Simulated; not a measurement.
## TiAu under strains and displacements

These are results of an electronic-structure code, DFT PBE, scalar-relativistic, plane waves, PAW, not measurements.

Cutoff 420 eV; k points 14×14×14 on the computed 2-atom cell (Γ-centred); Gaussian smearing, width 0.10 eV; no spin polarisation.

Reference cell:

```yaml
crystal:
  lattice:
    - [3.25400, 0.00000, 0.00000]
    - [0.00000, 3.25400, 0.00000]
    - [0.00000, 0.00000, 3.25400]
  atoms:
    - { symbol: Ti, position: [0.50000, 0.50000, 0.50000] }
    - { symbol: Au, position: [0.00000, 0.00000, 0.00000] }
```

Each variant moves atoms of this cell by the vectors given, if any (Å), and then applies a symmetric strain (tensor components, Cartesian axes). The reference cell isn't relaxed at this level. Energies are per atom at zero smearing, counted from the lowest variant. Pressure is positive in compression.

1. strain (xx yy zz yz xz xy, %) -3.89 -3.89 -3.89 0.00 0.00 0.00
2. strain (xx yy zz yz xz xy, %) 0.66 0.66 0.66 0.00 0.00 0.00
3. strain (xx yy zz yz xz xy, %) 0.35 0.35 0.35 0.00 0.00 0.00

```tsv
result	ΔE (meV/atom)	P (GPa)
A	140.1	24.43
B	1.0	-1.53
C	0.0	-0.27
```

Task: Which variant gave which result?

Result: A is 1, B is 2, C is 3. The pressure falls as the cell grows: from the smallest volume to the largest the variants are 1, 3, 2.

Spin–orbit coupling is left out, which can shift energies with elements as heavy as these. Spin polarisation was left out, and a magnetic state may lie lower.

Cost: 3 timed runs behind this (PBE single point; inputs of 2 atoms) took 3.2 to 4.3 s of wall time each, on one thread (processor not recorded). The program was a development build.
